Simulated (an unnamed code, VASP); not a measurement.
## CuO in VASP and in the unnamed code

```
Cu O
1.0
     5.44147    0.00000    0.00000
     0.07384    5.44105    0.00000
     0.03306    0.03259    9.78187
Cu O
2 2
Cartesian
  2.7373 0.0163 4.8909
  0.0369 2.7205 0.0000
  0.0906 5.4401 2.4466
  5.4578 0.0335 7.3353
```

Alike in both runs: task single point; functional PBE; k mesh 4 × 4 × 2; occupations gaussian, width 0.1 eV; no spin polarisation.

|  | VASP | unnamed code |
| --- | --- | --- |
| version | VASP 6.6.1 | unnamed code |
| potentials or method | VASP PAW PBE potentials, release 64 (Cu, O) | scalar-relativistic, plane waves, PAW |
| plane-wave cutoff (eV) | 520 | 420 |
| valence electrons in the cell | 34 | 50 |

VASP gave:

```
gap on the k mesh at the Fermi level (eV)       : none
pressure (GPa)                                  : -2.5
largest component of the traceless stress (GPa) : 0.79
```

Problem. Estimate the unnamed code's values.

Solution. gap on the k mesh at the Fermi level (eV): none; pressure (GPa): -2.4; largest component of the traceless stress (GPa): 0.80.

A gap of «none» marks a metal or a gap that the smearing closes. The two sets of potentials don't hold the same shells in valence.

Caveats: the run has no spin polarisation; semilocal functionals often make such compounds metallic where correlation or magnetic order opens a gap, which also shifts bond lengths.

Run times:

- unnamed code: 3.6 s of wall time on 1 thread of an AMD EPYC 9B45 (Zen 5), started by `dft run input.yaml --threads 1 --pin off --max-ram 2560MiB --backend cpu --events-out ev --progress --plain --runs-dir out`.

Each time is that of a single run on a host shared with other jobs, which can slow it. A run may also have computed things that aren't shown. The unnamed code was a development build.
